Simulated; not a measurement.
# Pb (C2/m): notebook

One crystal, Pb, is run at these levels: LDA; tasks: single point, equation of state.

All numbers are computed with an electronic-structure code; they aren't measurements. Logs are shortened: lines on timing, memory, paths and dates and some standing lists are left out, and cuts for length are marked.

### Step 1. Starting point

Symmetry: C2/m, No. 12, monoclinic system. Conventional cell: a = 6.077 Å, b = 3.501 Å, c = 6.452 Å, α = 90.00°, β = 109.14°, γ = 90.00°. Pb (site symmetry m) is surrounded by 10 Pb at 3.34 to 3.51 Å.

This isn't the form of Pb at room conditions, which is fcc.

### Step 2. Single point, LDA, 30.47 Å³/atom (volume scaled by 0.94)

Contents of input.yaml:

```yaml
crystal:
  lattice:
    - [2.9765770244, -1.7145891186, 0.0]
    - [2.9765770244, 1.7145891186, 0.0]
    - [-2.0722778132, 0.0, 5.9707976096]
  atoms:
    - { symbol: Pb, position: [0.90850841, 0.90850841, 0.7262922] }
    - { symbol: Pb, position: [0.09149159, 0.09149159, 0.2737078] }
kpoints:
  mp_grid: { grid: [9, 9, 5] }
scf:
  occupations: { method: fermi_dirac, width: 0.05 }
hamiltonian:
  xc: lda
  pseudopotentials: { kind: all_electron, lapw: { basis_error: 0.001 } }
output:
  forces: true
  stress: true
  eigenvalues: true
```

Potentials or basis: all-electron LAPW, scalar-relativistic.

Started as:

```console
dft run input.yaml --threads 1 --pin off --max-ram 3072MiB --backend cpu --events-out ev --progress --plain --runs-dir out
```

Standard output:

```text
Warning: RAYON_NUM_THREADS=1 ignored (pool sized by the plan → 1); use --threads N
LAPW: plane waves up to 6.948 Å⁻¹, error target 1.0e-3 eV per atom; small_component_spin mean_spin; Pb in spheres of 1.634 Å, 36 of its electrons in bands, Dirac shells [] (how accurate: hamiltonian.pseudopotentials.lapw.basis_error, Limitations)
Engine: dft, aarch64-unknown-linux-gnu
Pseudopotentials: kind: all_electron
Pseudopotential: Pb, LAPW, valence charge 36, lapw/all_electron/scalar/gaussian/Pb, Koelling and Harmon's equation, gaussian nucleus
Functional definition: SPW92
  exchange = slater_x
  correlation = pw_c
Crystal: 2 atoms, lattice volume = 60.945 Å³
Basis set: ecut = 183.90854829311343 eV, 337 PW (Γ), exchange–correlation at level 2
Bands: 44, of which v1, the nominal top of the filled ones, is band 36 counted from 1 (35 counted from 0)
Symmetry: 4 space group operations
Space group: C2/m (ITA 12), of the structure as read, at distance tolerance 3.9e-5 Å
k-points: 115 of 405
Non-local potential: Pb, projectors of the file, none
Initial density: superposition of atomic densities (chi_scale 0.1, normalization cell)
Initial wavefunctions: plane waves of lowest kinetic energy (no species holds an atomic orbital)
Functional: x = slater, c = lda
iter 1 solved again at ethr=5.40e-5 eV; its pass at ethr=1.00e-1 eV (dr2=3.89e-2 eV) is discarded
SCF iter   1: F=—  HF=-1135525.445474 eV  |F-HF|=—  |Δ(HF+E_count)|=         —  Δρ=4.96e-3  dr2=3.90e-2  ethr=5.40e-5  ⟨swp⟩=3.1  Hψ=31899  notcnv=0
preconditioner: auto → LDOS  [metal: Δε(μ)=0.036 eV  Ē_g=19.713 eV  σ=0.050 eV  W_gap=0.18  n_scr=28 (ndim 8)  ℏωp=25.2 eV  f_vac=0.091  D(μ)=0.91/eV (n_scr^D=2)  β→1.0]
SCF iter   2: F=—  HF=-1135525.435325 eV  |F-HF|=—  |Δ(HF+E_count)|=   1.01e-2  Δρ=3.22e-3  dr2=2.39e-2  ethr=5.40e-5  ⟨swp⟩=3.0  Hψ=16033  notcnv=0
SCF iter   3: F=—  HF=-1135525.408965 eV  |F-HF|=—  |Δ(HF+E_count)|=   2.64e-2  Δρ=1.05e-3  dr2=2.77e-3  ethr=3.33e-5  ⟨swp⟩=2.1  Hψ=15501  notcnv=0
iter 4 solved again at ethr=1.09e-7 eV; its pass at ethr=3.84e-6 eV (dr2=7.85e-5 eV) is discarded
SCF iter   4: F=—  HF=-1135525.407624 eV  |F-HF|=—  |Δ(HF+E_count)|=   1.34e-3  Δρ=3.64e-4  dr2=7.83e-5  ethr=1.09e-7  ⟨swp⟩=2.0  Hψ=25111  notcnv=0
SCF iter   5: F=—  HF=-1135525.407587 eV  |F-HF|=—  |Δ(HF+E_count)|=   3.70e-5  Δρ=1.04e-4  dr2=9.71e-6  ethr=1.09e-7  ⟨swp⟩=2.0  Hψ=14855  notcnv=0
SCF iter   6: F=—  HF=-1135525.407584 eV  |F-HF|=—  |Δ(HF+E_count)|=   2.42e-6  Δρ=4.03e-5  dr2=6.27e-7  ethr=1.35e-8  ⟨swp⟩=2.0  Hψ=14855  notcnv=0
SCF iter   7: F=-1135525.407585 eV  HF=-1135525.407585 eV  |F-HF|=2.86e-8  |Δ(HF+E_count)|=   5.60e-7  Δρ=8.55e-6  dr2=2.52e-8  ethr=8.71e-10  ⟨swp⟩=2.5  Hψ=14938  notcnv=0
SCF 1 converged in 7 iterations: F = -1135525.407585 eV  dr2 = 2.52e-8
SCF converged after 7 iterations
Free energy (F): -1135525.407585 eV
Harris-Foulkes:  -1135525.407585 eV  (|F-HF|=2.86e-8)
Internal energy: -1135525.399941 eV  (E = F + TS)
E sigma→0 (E₀):  -1135525.403763 eV
Entropy (-TS):   -0.007644 eV (-3.822 meV/atom)
Fermi energy:    15.120111 eV
--- Per-component energies (eV) ---
  E_band       = -4429.181326
  E_kinetic    = 1308864.492066
  E_xc         = -20548.421953
  E_electrostatic = -2423841.470055  (all electrons and nuclei)
  E_smearing   = -0.007644  (= −TS)
  E_closure    = 0.000000  (closes the sum)
  E_atoms      = -1135517.016849  (free atoms, spherical and without spin; not in F)
  Σ components = -1135525.407585   (vs F -1135525.407585, Δ=0.00e0)
  Basis errors (estimates in eV, not in F): energy 2.6e-4 per atom: plane waves 2.5e-4 (1.3e-4 summed), levels above the bands 1.2e-93, relativity 1.2e-8, radial functions 3.8e-6, core shells 1.1e-8; eigenvalues (radial functions only) 5.7e-6; not estimated: angular momenta, meshes, grids; target (lapw.basis_error) 1.0e-3; muffin-tin radii Pb 1.634 Å
--- Forces (eV/Å), atoms counted from 1 ---
  atom   1  Pb     0.02875960     0.00000000    -0.06210465
  atom   2  Pb    -0.02875960    -0.00000000     0.06210465
  max |Σ_I F_I| component: 0.00e0 eV/Å
--- Stress (GPa, compression-positive) ---
       -0.710179      -0.000000       0.028638
       -0.000000      -0.616629      -0.000000
        0.028638      -0.000000      -0.727985
  P = ⅓ Tr σ = -0.6849 GPa (-6.849 kbar)
--- Band table (eV; the first three rows and the last of 115) ---
  k-point 0: bands = ["-124.5179", "-124.5178", "-113.6502", "-113.6502", "-113.6502", "-113.6502", "-113.6501", "-113.6501", "-113.6500", "-113.6500", "-113.6500", "-113.6500", "-113.6499", "-113.6499", "-113.6497", "-113.6497", "-66.2184", "-66.2126", "-66.2092", "-66.2089", "-66.2087", "-66.2085", "-1.9483", "-1.8058", "-1.8046", "-1.8013", "-1.7998", "-1.7936", "-1.6391", "-1.6285", "-1.5874", "-1.5775", "3.2326", "6.6096", "10.8747", "21.6852", "21.9352", "21.9915", "22.0260", "22.1495", "24.6801", "25.0055", "25.4043", "26.1259"]
  k-point 1: bands = ["-124.5179", "-124.5178", "-113.6502", "-113.6502", "-113.6502", "-113.6502", "-113.6501", "-113.6501", "-113.6500", "-113.6500", "-113.6500", "-113.6500", "-113.6499", "-113.6499", "-113.6497", "-113.6497", "-66.2179", "-66.2132", "-66.2093", "-66.2090", "-66.2086", "-66.2084", "-1.9622", "-1.8130", "-1.8089", "-1.7988", "-1.7951", "-1.7747", "-1.6672", "-1.6583", "-1.5537", "-1.5458", "3.3856", "6.0228", "11.8616", "19.7078", "21.4218", "21.4448", "22.6492", "22.7548", "24.6331", "25.0763", "25.6675", "27.2451"]
  k-point 2: bands = ["-124.5179", "-124.5178", "-113.6502", "-113.6502", "-113.6502", "-113.6502", "-113.6501", "-113.6501", "-113.6500", "-113.6500", "-113.6500", "-113.6500", "-113.6499", "-113.6499", "-113.6497", "-113.6497", "-66.2165", "-66.2146", "-66.2094", "-66.2091", "-66.2085", "-66.2084", "-1.9797", "-1.8135", "-1.8097", "-1.8049", "-1.8011", "-1.7468", "-1.6905", "-1.6803", "-1.5234", "-1.5143", "3.7747", "5.1232", "13.9885", "16.8378", "21.0808", "21.1253", "23.0989", "23.2514", "24.6713", "24.8466", "25.8926", "27.1905"]
  k-point 114: bands = ["-124.5178", "-124.5177", "-113.6502", "-113.6502", "-113.6502", "-113.6502", "-113.6501", "-113.6501", "-113.6500", "-113.6500", "-113.6500", "-113.6500", "-113.6499", "-113.6499", "-113.6497", "-113.6497", "-66.2172", "-66.2137", "-66.2120", "-66.2115", "-66.2104", "-66.2097", "-1.9403", "-1.8981", "-1.8446", "-1.8196", "-1.7466", "-1.6274", "-1.5939", "-1.5287", "-1.5023", "-1.4510", "6.8413", "8.5659", "11.5220", "12.9309", "15.3102", "16.8022", "18.0959", "18.9896", "22.6729", "24.1297", "24.4674", "26.7440"]
```

Wall time 34 s (1 thread of Arm Neoverse V2, shared host); peak memory 0.48 GiB.

What came out:

- Free energy: -1135525.4076 eV
- Pressure: -0.7 GPa
- Largest force: 0.068 eV/Å
- Band gap on the k mesh: none (metal or under the smearing width)

### Step 3. Single point, LDA, 31.12 Å³/atom (volume scaled by 0.96)

input.yaml, as its differences from that of step 2:

```diff
@@ -2,5 +2,5 @@
   lattice:
-    - [2.9765770244, -1.7145891186, 0.0]
-    - [2.9765770244, 1.7145891186, 0.0]
-    - [-2.0722778132, 0.0, 5.9707976096]
+    - [2.997539525, -1.7266640877, 0.0]
+    - [2.997539525, 1.7266640877, 0.0]
+    - [-2.0868717998, 0.0, 6.0128468655]
   atoms:
```

Potentials or basis: all-electron LAPW, scalar-relativistic.

Started as:

```console
dft run input.yaml --threads 1 --pin off --max-ram 3072MiB --backend cpu --events-out ev --progress --plain --runs-dir out
```

Wall time 36 s (1 thread of Arm Neoverse V2, shared host); peak memory 0.48 GiB.

It converged, with:

```
Free energy            : -1135525.3982 eV
Pressure               : -1.6 GPa
Largest force          : 0.107 eV/Å
Band gap on the k mesh : none (metal or under the smearing width)
```

### Step 4. Single point, LDA, 31.77 Å³/atom (volume scaled by 0.98)

input.yaml, as its differences from that of step 3:

```diff
@@ -2,5 +2,5 @@
   lattice:
-    - [2.997539525, -1.7266640877, 0.0]
-    - [2.997539525, 1.7266640877, 0.0]
-    - [-2.0868717998, 0.0, 6.0128468655]
+    - [3.0182128647, -1.7385724922, 0.0]
+    - [3.0182128647, 1.7385724922, 0.0]
+    - [-2.1012644739, 0.0, 6.0543160853]
   atoms:
```

Started as:

```console
dft run input.yaml --threads 1 --pin off --max-ram 3072MiB --backend cpu --events-out ev --progress --plain --runs-dir out
```

Wall time 35 s (1 thread of Arm Neoverse V2, shared host); peak memory 0.48 GiB.

It converged, with:

```yaml
Free_energy: -1135525.3816 eV
Pressure: -2.4 GPa
Largest_force: 0.143 eV/Å
Band_gap_on_the_k_mesh: none (metal or under the smearing width)
```

### Step 5. Single point, LDA, 32.42 Å³/atom

input.yaml, as its differences from that of step 4:

```diff
@@ -2,5 +2,5 @@
   lattice:
-    - [3.0182128647, -1.7385724922, 0.0]
-    - [3.0182128647, 1.7385724922, 0.0]
-    - [-2.1012644739, 0.0, 6.0543160853]
+    - [3.0386068135, -1.75031996, 0.0]
+    - [3.0386068135, 1.75031996, 0.0]
+    - [-2.1154626375, 0.0, 6.0952248674]
   atoms:
```

Started as:

```console
dft run input.yaml --threads 1 --pin off --max-ram 3072MiB --backend cpu --events-out ev --progress --plain --runs-dir out
```

Wall time 35 s (1 thread of Arm Neoverse V2, shared host); peak memory 0.48 GiB.

It converged, with:

- Free energy: -1135525.3588 eV
- Pressure: -3.2 GPa
- Largest force: 0.177 eV/Å
- Band gap on the k mesh: none (metal or under the smearing width)

### Step 6. Single point, LDA, 33.07 Å³/atom (volume scaled by 1.02)

input.yaml, as its differences from that of step 5:

```diff
@@ -2,5 +2,5 @@
   lattice:
-    - [3.0386068135, -1.75031996, 0.0]
-    - [3.0386068135, 1.75031996, 0.0]
-    - [-2.1154626375, 0.0, 6.0952248674]
+    - [3.0587306239, -1.7619118207, 0.0]
+    - [3.0587306239, 1.7619118207, 0.0]
+    - [-2.1294727321, 0.0, 6.1355917714]
   atoms:
```

Potentials or basis: all-electron LAPW, scalar-relativistic.

Started as:

```console
dft run input.yaml --threads 1 --pin off --max-ram 3072MiB --backend cpu --events-out ev --progress --plain --runs-dir out
```

Wall time 35 s (1 thread of Arm Neoverse V2, shared host); peak memory 0.48 GiB.

It converged, with:

* Free energy: -1135525.3304 eV
* Pressure: -3.8 GPa
* Largest force: 0.208 eV/Å
* Band gap on the k mesh: none (metal or under the smearing width)

### Step 7. Single point, LDA, 33.71 Å³/atom (volume scaled by 1.04)

input.yaml, as its differences from that of step 6:

```diff
@@ -2,5 +2,5 @@
   lattice:
-    - [3.0587306239, -1.7619118207, 0.0]
-    - [3.0587306239, 1.7619118207, 0.0]
-    - [-2.1294727321, 0.0, 6.1355917714]
+    - [3.0785930676, -1.7733531272, 0.0]
+    - [3.0785930676, 1.7733531272, 0.0]
+    - [-2.1433008646, 0.0, 6.1754343928]
   atoms:
```

Started as:

```console
dft run input.yaml --threads 1 --pin off --max-ram 3072MiB --backend cpu --events-out ev --progress --plain --runs-dir out
```

It took 35 s on 1 thread of Arm Neoverse V2, shared host; peak memory 0.47 GiB.

The run converged. Its results:

```yaml
Free_energy: -1135525.2971 eV
Pressure: -4.4 GPa
Largest_force: 0.237 eV/Å
Band_gap_on_the_k_mesh: none (metal or under the smearing width)
```

### Step 8. Single point, LDA, 34.36 Å³/atom (volume scaled by 1.06)

input.yaml, as its differences from that of step 7:

```diff
@@ -2,5 +2,5 @@
   lattice:
-    - [3.0785930676, -1.7733531272, 0.0]
-    - [3.0785930676, 1.7733531272, 0.0]
-    - [-2.1433008646, 0.0, 6.1754343928]
+    - [3.0982024693, -1.7846486746, 0.0]
+    - [3.0982024693, 1.7846486746, 0.0]
+    - [-2.1569528306, 0.0, 6.2147694303]
   atoms:
```

Started as:

```console
dft run input.yaml --threads 1 --pin off --max-ram 3072MiB --backend cpu --events-out ev --progress --plain --runs-dir out
```

Wall time 35 s (1 thread of Arm Neoverse V2, shared host); peak memory 0.48 GiB.

It converged, with:

```
Free energy            : -1135525.2596 eV
Pressure               : -4.9 GPa
Largest force          : 0.263 eV/Å
Band gap on the k mesh : none (metal or under the smearing width)
```

### Step 9. Equation of state, LDA

Potentials or basis: all-electron LAPW, scalar-relativistic.

This step only gathers the single runs of the series.

Results:

```yaml
Equilibrium_volume: "30.05 Å³/atom (rough: see the caveat)"
Bulk_modulus_at_fixed_shape_and_positions: 50 GPa (rough)
```

Energy against volume, from the lowest point:
| volume (Å³/atom) | energy (meV/atom) |
| --- | --- |
| 30.473 | 0.00 |
| 31.121 | 4.72 |
| 31.769 | 12.99 |
| 32.418 | 24.41 |
| 33.066 | 38.60 |
| 33.714 | 55.23 |
| 34.363 | 73.99 |

Caveat: the minimum lies near or beyond the end of the volumes run; the cell was scaled at fixed shape and fractional positions, which overstates the stiffness of a crystal with free parameters, most of all of layers and chains.
